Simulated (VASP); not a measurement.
A run of VASP 6.6.1 is set up as follows.

INCAR

```
SYSTEM = CaPd
PREC     = Accurate       ! precision mode
ENCUT    = 520            ! plane-wave cutoff, eV
EDIFF    = 1E-6           ! SCF threshold, eV
ISMEAR   = -1             ! smearing method
SIGMA    = 0.1            ! smearing width, eV
LREAL    = .False.        ! projectors in reciprocal space
LASPH    = .True.         ! aspherical terms in the spheres
NELM     = 100            ! most SCF steps
ALGO     = Normal         ! electronic algorithm
ISIF     = 2              ! what is computed and relaxed
LWAVE    = .False.        ! write WAVECAR
LCHARG   = .False.        ! write CHGCAR
GGA      = PS             ! functional
NBANDS   = 17             ! bands
```

KPOINTS

```
Automatic mesh
0
Gamma
  6 6 6
  0 0 0
```

The input POSCAR:

```
CaPd
1.0
    3.5056850000      0.0000000000      0.0000000000
    0.0000000000      3.5056850000      0.0000000000
    0.0000000000      0.0000000000      3.5056850000
Ca Pd
1 1
Direct
    0.0000000000      0.0000000000      0.0000000000
    0.5000000000      0.5000000000      0.5000000000
```

Potentials or basis: VASP PAW PBE potentials, release 64 (Ca_sv, Pd).

Launch:

```bash
$ cat potpaw_PBE.64/Ca_sv/POTCAR potpaw_PBE.64/Pd/POTCAR > POTCAR
$ mpirun -np 1 vasp_std > vasp.out
```

(1) Predict the band gap on the k mesh.

(2) What does it give for the pressure?

Results:

(1) none (metal or under the smearing width).

(2) -1.4 GPa.

Caveat: the PAW data sets were made with another functional, which shifts forces and pressure a little.

Timing: the PBEsol single point behind this (2 atoms in its input) needed 15 s of wall time on one MPI rank of AMD EPYC 7R13 (Zen 3). The host was shared, so the time is rough.
